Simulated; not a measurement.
Crystal: CuPd.

```xyz
2
Lattice="1.3546 0.7821 4.2190 -1.3546 0.7821 4.2190 0.0000 -1.5641 4.2190" Properties=species:S:1:pos:R:3 pbc="T T T"
Pd    0.0000    0.0000    6.3284
Cu    0.0000    0.0000    0.0000
```

The cell comes from a database or a generator and needn't be the stable form of this composition.

Base run:

| Item | Value |
| --- | --- |
| Program | unnamed code |
| Functional | LDA |
| Potentials or basis | all-electron LAPW, scalar-relativistic |
| Cutoff | 286 eV (chosen from the basis error) |
| Basis error allowed | 0.001 eV/atom |
| k mesh | 11 × 11 × 11 |
| Occupations | fermi-dirac, width 0.05 eV |
| Spin | no spin polarisation |

Its results: pressure -9.9 GPa.

Q: The run is repeated on the same cell with these changes: functional from LDA to PBEsol. What comes out?

A: Pressure -4.0 GPa.

PBEsol binds less tightly than LDA, so the same cell stands under more pressure.

Wall-clock times with 2 atoms in the input: PBEsol band structure, 57 s; LDA band structure, 67 s. They ran on one thread of Intel Xeon at 2.7 GHz. The times give a sense of scale, and aren't a controlled comparison. The hosts were shared with other jobs. The program was a development build.
